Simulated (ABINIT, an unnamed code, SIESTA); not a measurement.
**One calculation of YCl, 3 ways**

```xyz
4
Lattice="1.8761 1.0832 9.1750 -1.8761 1.0832 9.1750 0.0000 -2.1664 9.1750" Properties=species:S:1:pos:R:3 pbc="T T T"
Y    -0.0153    0.0255   21.5380
Y     0.0156   -0.0308    5.9599
Cl   -0.0276   -0.0418   16.8737
Cl   -0.0444    0.0305   10.6790
```

Atoms were shifted at random by some hundredths of an Å from the given cell, which wasn't relaxed again for these runs.

Alike in all runs: task single point; functional PBEsol; k mesh 8 × 8 × 8; occupations fermi-dirac, width 0.05 eV; no spin polarisation; no spin-orbit coupling. A missing gap at this level doesn't show that the real crystal is a metal. Pressure is positive in compression and, in plane waves, holds the error of the finite cutoff.

| program and potentials | plane-wave cutoff (eV) | notes | band gap (eV) | pressure (GPa) | largest force (eV/Å) |
| --- | --- | --- | --- | --- | --- |
| unnamed code, all-electron LAPW, scalar-relativistic | - | - | no gap | -0.98 | 0.339 |
| ABINIT, PseudoDojo NC SR PBEsol v0.4.1 standard | 980 | - | no gap | -0.99 | 0.340 |
| SIESTA, files PseudoDojo sr-pbesol-0.4.1-standard, DZP (energy shift 0.003 Ry; two zetas on semicore shells) | - | atomic basis | no gap | -0.60 | 0.222 |

Force on atom 2 (Y), eV/Å:

```tsv
program and potentials	x	y	z
unnamed code, all-electron LAPW, scalar-relativistic	-0.079	0.024	0.329
ABINIT, PseudoDojo NC SR PBEsol v0.4.1 standard	-0.080	0.024	0.330
SIESTA, files PseudoDojo sr-pbesol-0.4.1-standard, DZP (energy shift 0.003 Ry; two zetas on semicore shells)	-0.089	0.025	0.202
```

None finds a gap. The pressure spans -0.99 (ABINIT, PseudoDojo NC SR PBEsol v0.4.1 standard) to -0.60 GPa (SIESTA, files PseudoDojo sr-pbesol-0.4.1-standard, DZP (energy shift 0.003 Ry; two zetas on semicore shells)), with all-electron results at -0.98. Rows in atomic bases carry the error of their basis and grid, which can be large.

The functional is the same throughout but for its coding, so the spread measures potentials, basis and numerics; runs on potential files found faulty are left out.

Wall times with 4 atoms in the input: PBEsol single point in the unnamed code, 4.3 min on 2 threads of Intel Xeon Platinum 8375C (Ice Lake). The times give a sense of scale. The hosts were shared with other jobs. The unnamed code was a development build.
